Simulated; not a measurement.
Several inputs for LiNbO₂

Cell: a measured structure from the Crystallography Open Database (COD).

Space group P6_3/mmc (No. 194); a = 2.9210, c = 10.4590 Å, γ = 120.00°.

| site | Wyckoff | site symmetry | x | y | z |
| --- | --- | --- | --- | --- | --- |
| Li | 2a | -3m. | 0.0000 | 0.0000 | 0.0000 |
| Nb | 2d | -6m2 | 0.3333 | 0.6667 | 0.7500 |
| O | 4f | 3m. | 0.3333 | 0.6667 | 0.1285 |

One atom of each set is listed.

Reference run. Computed with an electronic-structure code: DFT, PBE, plane waves and PAW, scalar-relativistic, collinear spin, 420 eV cutoff, Γ-centred 12×12×3 k-points, Fermi–Dirac smearing 0.02 eV. Start moments as typed (μB): 2 on each Nb, none on the rest.

It gives V_zz (10²¹ V/m²) Nb 4.66 (η 0.00), O -2.41 (η 0.00), among others. Each of these runs changes the input as listed (caps on SCF iterations aside):

A. total_charge: not typed → -4
B. kpoints.mp_grid.shift: not typed → [0.5, 0.5, 0.5]; kpoints.mp_grid.grid: [12, 12, 3] → [15, 15, 4]; scf.occupations.method: fermi_dirac → gaussian; scf.occupations.width: 0.02 → 0.05

Q: Which of these changes matter for the gradients?

A: 

| run | Nb V_zz (η) | O V_zz (η) | largest change of a gradient tensor, all atoms | note |
| --- | --- | --- | --- | --- |
| A | 4.91 (0.00) | -0.55 (0.00) | 1.87 | converged; cell charge -4 on a uniform background; no gap left |
| B | 4.66 (0.00) | -2.41 (0.00) | 0.00 | converged; the mesh lowers the symmetry |

Run A moves them most, on O (V_zz from -2.41 to -0.55). Run A holds a charge that the system can't hold, so its numbers aren't properties of the crystal.

On the reference run: The calculated pressure of 7 GPa (PBE) comes largely from the unrelaxed atoms: it is 0.7 GPa once they are relaxed in the same cell. The largest force is 1.3 eV/Å, so the atoms aren't at the calculated equilibrium and relaxing them would move these values. Without spin–orbit coupling (the program notes it for Nb) the gradients can shift by some per cent, and by up to a factor of two, as the program warns. The start moments die out, and the run ends without spin.

Run times: 4 timed runs behind this (inputs of 8 atoms) took 12 to 36 s of wall time each, on one thread of Intel Xeon Platinum 8488C (Sapphire Rapids). Launch command: `dft run input.yaml --threads 1 --pin off --max-ram 3072MiB --backend cpu --events-out ev --progress --plain --runs-dir out`. The hosts were shared with other jobs. The program was a development build.
